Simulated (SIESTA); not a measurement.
## ZrO2 in SIESTA: the effect of functional

ZrO2:

```
Zr O
1.0
     5.14870    0.00000    0.00000
     0.00000    5.20230    0.00000
    -0.84776    0.00000    5.25516
Zr O
4 8
Direct
  0.27620 0.46030 0.70900
  0.72380 0.96030 0.79100
  0.72380 0.53970 0.29100
  0.27620 0.03970 0.20900
  0.06940 0.16850 0.84630
  0.93060 0.66850 0.65370
  0.93060 0.83150 0.15370
  0.06940 0.33150 0.34630
  0.44900 0.74410 0.97920
  0.55100 0.24410 0.52080
  0.55100 0.25590 0.02080
  0.44900 0.75590 0.47920
```

Alike in all runs:

```yaml
Program: SIESTA 5.4.2
Task: single point
Basis: DZP (energy shift 0.003 Ry; two zetas on semicore shells)
Grid_cutoff: 800 Ry
Energy_shift: 0.003 Ry
k_mesh: 4 × 4 × 4
Occupations: fermi-dirac, width 0.05 eV
Spin: no spin polarisation
```

```tsv
functional	potentials or basis	gap on the mesh (eV)	pressure (GPa)	largest force (eV/Å)
LDA	PseudoDojo 0.4 standard (LDA files)	3.37	-1.3	0.29
PBEsol	PseudoDojo 0.4 standard (PBEsol files)	3.40	3.6	0.33
AM05	PseudoDojo 0.4 standard (PBEsol files)	3.41	4.0	0.32
WC	PseudoDojo 0.4 standard (PBEsol files)	3.40	4.0	0.33
PBE	PseudoDojo 0.4 standard (PBE files)	3.46	10.5	0.35
PW91	PseudoDojo 0.4 standard (PBE files)	3.46	10.0	0.34
revPBE	PseudoDojo 0.4 standard (PBE files)	3.50	13.0	0.35
RPBE	PseudoDojo 0.4 standard (PBE files)	?	?	?
BLYP	PseudoDojo 0.4 standard (PBE files)	3.51	17.6	0.37
```

Q: What does the run with functional RPBE give?

A: gap on the mesh 3.51 eV; pressure 14.1 GPa; largest force 0.35 eV/Å.

Caveats: the basis of atomic orbitals isn't converged, which shifts pressures, moduli and gaps; the potentials were made for another functional, which shifts forces and pressure (some runs).

A k mesh can miss the band edges.

Cost: 9 timed runs behind this (inputs of 12 atoms) needed 2.8 to 3.5 min of wall time each (median 3.2 min), on one thread of Intel Xeon 6975P-C (Granite Rapids). For example: WC single point, 2.8 min; PBEsol single point, 3 min; AM05 single point, 3 min; RPBE single point, 3.2 min; revPBE single point, 3.4 min; PBE single point, 3.5 min. The times give a sense of scale, and aren't a controlled comparison. The hosts were shared with other jobs.
